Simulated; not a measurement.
SnAs:

```xyz
2
Lattice="0.0000 2.8405 2.8405 2.8405 0.0000 2.8405 2.8405 2.8405 0.0000" Properties=species:S:1:pos:R:3 pbc="T T T"
Sn    0.0000    0.0000    0.0000
As    2.8405    2.8405    2.8405
```

Base run:

| Property | Result |
| --- | --- |
| Program | unnamed code |
| Functional | LDA |
| Potentials or basis | all-electron LAPW, scalar-relativistic |
| Cutoff | 228 eV |
| Density cutoff | 912 eV |
| Basis error allowed | 0.001 eV/atom |
| k mesh | 8 × 8 × 8 |
| Occupations | fermi-dirac, width 0.05 eV |
| Spin | no spin polarisation |

Its results: pressure -0.3 GPa.

Task: The run is repeated on the same cell with these changes: functional from LDA to PBEsol. What comes out?

Result: Pressure 1.4 GPa.

PBEsol binds less tightly than LDA, so the same cell stands under more pressure.

Not every run made on this cell is shown here.

Wall time of the runs with 2 atoms in the input: LDA band structure, 9.9 s; PBEsol band structure, 10 s. They ran on one thread of Arm Neoverse V2. This isn't a like-for-like benchmark. The hosts were shared with other jobs. The program was a development build.
